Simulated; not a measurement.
## Hf2N: symmetry broken, then relaxed

Theory: DFT r2SCAN, scalar-relativistic, plane waves, PAW. Settings: plane waves to 500 eV, k-mesh 6×6×10 (Γ-centred), Gaussian smearing 0.15 eV. Spin–orbit coupling is left out, which can shift energies with elements as heavy as these. No spin polarisation. Energies are free energies at this smearing, counted from the undisturbed cell; pressure is positive in compression.

The undisturbed cell (relaxed at this level; it needn't be the usual structure):

```xyz
6
Lattice="5.3251 0.0000 0.0000 0.0000 5.3251 0.0000 0.0000 0.0000 3.2500" Properties=species:S:1:pos:R:3 pbc="T T T"
Hf    1.5735    1.5735    0.0000
Hf    3.7516    3.7516    0.0000
Hf    4.2361    1.0891    1.6250
Hf    1.0891    4.2361    1.6250
N     0.0000    0.0000    0.0000
N     2.6626    2.6626    1.6250
```

The atoms are displaced (Å, in the unstrained cell):

| atom | ux | uy | uz |
| --- | --- | --- | --- |
| Hf1 | -0.008 | 0.059 | 0.030 |
| Hf2 | -0.008 | 0.059 | 0.030 |
| Hf3 | -0.008 | 0.059 | 0.030 |
| Hf4 | -0.008 | 0.059 | 0.030 |
| N5 | 0.016 | -0.118 | -0.060 |
| N6 | 0.016 | -0.118 | -0.060 |

The atoms are then relaxed in that fixed cell.

Question: Does the relaxation return to the undisturbed structure?

Answer: Yes (up to a choice of domain or origin): same space group and volume, and an energy 0.0 meV/atom from it. The disturbance itself cost 83.6 meV/atom. The final space group reads P4_2/mnm (tolerance 0.05 Å) and the volume changes by 0.00 %.

Final structure:

```xyz
6
Lattice="5.3251 0.0000 0.0000 0.0000 5.3251 0.0000 0.0000 0.0000 3.2500" Properties=species:S:1:pos:R:3 pbc="T T T"
Hf    1.5751    1.5735    3.2500
Hf    3.7501    3.7517    0.0001
Hf    4.2376    1.0891    1.6250
Hf    1.0875    4.2360    1.6249
N     0.0001    5.3251    3.2499
N     2.6625    2.6626    1.6250
```

The relaxation, step by step (energy from the first step):

| step | ΔE (meV/atom) | largest force component (eV/Å) | pressure (GPa) |
| --- | --- | --- | --- |
| 1 | 0.0 | 2.104 | n/a |
| 2 | -59.1 | 1.108 | n/a |
| 3 | -32.1 | 1.729 | n/a |
| 4 | -83.6 | 0.043 | n/a |
| 5 | -83.6 | 0.004 | n/a |
| 6 | -83.6 | 0.004 | n/a |

Frames along the relaxation (Å, eV/Å):

```xyz
6
Lattice="5.325 0.000 0.000 0.000 5.325 0.000 0.000 0.000 3.250" Properties=species:S:1:pos:R:3:forces:R:3 pbc="T T T" step=1
Hf    1.565    1.632    0.030   -0.417   -0.975   -0.788
Hf    3.744    3.811    0.030   -0.327   -0.914   -0.587
Hf    4.228    1.148    1.655    0.720   -1.145   -0.569
Hf    1.081    4.295    1.655    0.673   -1.079   -0.854
N     0.016   -0.118   -0.060   -0.070    2.008    1.435
N     2.679    2.545    1.565   -0.578    2.104    1.363
6
Lattice="5.325 0.000 0.000 0.000 5.325 0.000 0.000 0.000 3.250" Properties=species:S:1:pos:R:3:forces:R:3 pbc="T T T" step=2
Hf    1.616    1.579    0.028   -0.925   -0.048   -0.417
Hf    3.815    3.743   -0.020   -1.027   -0.171    0.166
Hf    4.171    1.097    1.599    1.108   -0.499    0.236
Hf    1.042    4.258    1.662    1.033   -0.381   -0.530
N     0.011   -0.013   -0.008    0.068    0.503    0.275
N     2.657    2.649    1.614   -0.257    0.595    0.270
6
Lattice="5.325 0.000 0.000 0.000 5.325 0.000 0.000 0.000 3.250" Properties=species:S:1:pos:R:3:forces:R:3 pbc="T T T" step=3
Hf    1.498    1.588   -0.014    1.379    0.238    0.218
Hf    3.692    3.740    0.003    1.390    0.127    0.040
Hf    4.296    1.055    1.630   -1.331    0.473    0.014
Hf    1.170    4.224    1.607   -1.729    0.979    0.270
N     0.054    0.013    0.011   -1.012   -0.686   -0.256
N     2.604    2.693    1.638    1.304   -1.129   -0.287
6
Lattice="5.325 0.000 0.000 0.000 5.325 0.000 0.000 0.000 3.250" Properties=species:S:1:pos:R:3:forces:R:3 pbc="T T T" step=4
Hf    1.577    1.575    0.001   -0.041   -0.022   -0.011
Hf    3.750    3.750   -0.001   -0.003    0.018    0.005
Hf    4.237    1.088    1.624    0.004    0.010    0.006
Hf    1.085    4.238    1.626    0.043   -0.028   -0.015
N     0.000    0.000    0.000   -0.001    0.011    0.009
N     2.662    2.662    1.625   -0.003    0.011    0.006
6
Lattice="5.325 0.000 0.000 0.000 5.325 0.000 0.000 0.000 3.250" Properties=species:S:1:pos:R:3:forces:R:3 pbc="T T T" step=5
Hf    1.575    1.573    0.000   -0.004   -0.003    0.000
Hf    3.750    3.752    0.000    0.003    0.003   -0.001
Hf    4.238    1.089    1.625   -0.003    0.003   -0.001
Hf    1.087    4.236    1.625    0.004   -0.003    0.001
N     0.000    0.000    0.000   -0.001    0.000    0.001
N     2.663    2.663    1.625    0.001    0.000    0.000
6
Lattice="5.325 0.000 0.000 0.000 5.325 0.000 0.000 0.000 3.250" Properties=species:S:1:pos:R:3:forces:R:3 pbc="T T T" step=6
Hf    1.575    1.573    0.000   -0.004   -0.003    0.000
Hf    3.750    3.752    0.000    0.003    0.003   -0.001
Hf    4.238    1.089    1.625   -0.003    0.003   -0.001
Hf    1.087    4.236    1.625    0.004   -0.003    0.001
N     0.000    0.000    0.000   -0.001    0.000    0.001
N     2.663    2.663    1.625    0.001    0.000    0.000
```

Cost: 3 runs of about 13 core-minutes in all, on Oxide Virtual Turin-like Processor (Zen 5) (shared hosts).